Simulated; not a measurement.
The system is NiO2.

```
Ni O
1.0
     1.40213    0.80952    6.97429
    -1.40213    0.80952    6.97429
     0.00000   -1.61904    6.97429
Ni O
1 2
Cartesian
  0.0000 0.0000 0.0000
  0.0000 0.0000 7.9254
  0.0000 0.0000 12.9975
```

The cell comes from a database or a generator and needn't be the stable form of this composition.

* Program: an electronic-structure code
* Task: relaxation of cell and atoms
* Functional: PBE
* Dispersion: D3(BJ)
* Potentials or basis: built-in PAW
* Cutoff: 420 eV (not typed: the program's choice for these potentials)
* k mesh: 11 × 11 × 11
* Occupations: fermi-dirac, width 0.05 eV
* Spin: collinear spin, ferromagnetic start
* Starting moments: [1.0, 0.0, 0.0] μB

At the start: volume 15.83 Å³/atom.

Task: How do energy, volume and symmetry change on relaxing?

Result: It ends after 20 steps and the volume is 10.96 Å³/atom (-30.7 %); space group R-3m (No. 166, to 0.05 Å); moment 0.00 μB per cell.

The path:
| step | energy change (eV) | largest force (eV/Å) | volume (Å³) |
| --- | --- | --- | --- |
| 1 | 0.0000 | 0.0395 | 47.50 |
| 2 | -0.0027 | 0.0103 | 47.17 |
| 3 | -0.0099 | 0.0521 | 45.86 |
| 4 | -0.0142 | 0.0378 | 45.02 |
| 5 | -0.0261 | 0.0276 | 42.70 |
| 6 | -0.0392 | 0.1428 | 40.36 |
| 7 | -0.0534 | 0.2818 | 38.03 |
| 8 | -0.0725 | 0.0058 | 36.08 |
| 9 | -0.0776 | 0.0307 | 35.56 |
| 10 | -0.0902 | 0.1492 | 33.07 |
| 11 | -0.0894 | 0.0077 | 33.88 |
| 12 | -0.0891 | 0.0030 | 33.93 |
| 13 | -0.0779 | 0.0035 | 33.93 |
| 14 | -0.0843 | 0.0073 | 33.04 |
| 15 | -0.0837 | 0.0012 | 33.16 |
| 16 | -0.0804 | 0.0011 | 33.16 |
| 17 | -0.0817 | 0.0014 | 32.94 |
| 18 | -0.0806 | 0.0014 | 32.94 |
| 19 | -0.0809 | 0.0002 | 32.89 |
| 20 | -0.0807 | 0.0003 | 32.89 |

Final structure:
```cif
data_structure
_symmetry_space_group_name_H-M 'P 1'
_symmetry_Int_Tables_number 1
_cell_length_a 5.0743
_cell_length_b 5.0743
_cell_length_c 5.0743
_cell_angle_alpha 32.156
_cell_angle_beta 32.156
_cell_angle_gamma 32.156
_cell_volume 32.89
loop_
_atom_site_label
_atom_site_type_symbol
_atom_site_fract_x
_atom_site_fract_y
_atom_site_fract_z
_atom_site_occupancy
Ni1 Ni 0.00000 0.00000 0.00000 1
O1 O 0.39879 0.39879 0.39879 1
O2 O 0.60121 0.60121 0.60121 1
```

Caveat: the volume moved by over 15 %; the plane-wave basis is chosen anew once the cell has moved, so the energies of steps on either side of that aren't comparable; the pressure holds a Pulay correction of +0.8 GPa for the finite cutoff; the starting moments weren't kept.

Timing: the PBE+D3(BJ) cell relaxation behind this (3 atoms in its input) took 6.7 min on 2 threads of Intel Xeon at 2.5 GHz (Skylake/Cascade Lake), with a peak memory of 0.57 GiB. Launch command: `dft run input.yaml --threads 2 --pin off --max-ram 5632MiB --backend cpu --events-out ev --progress --plain --runs-dir out`. The host was shared, and the program was a development build.
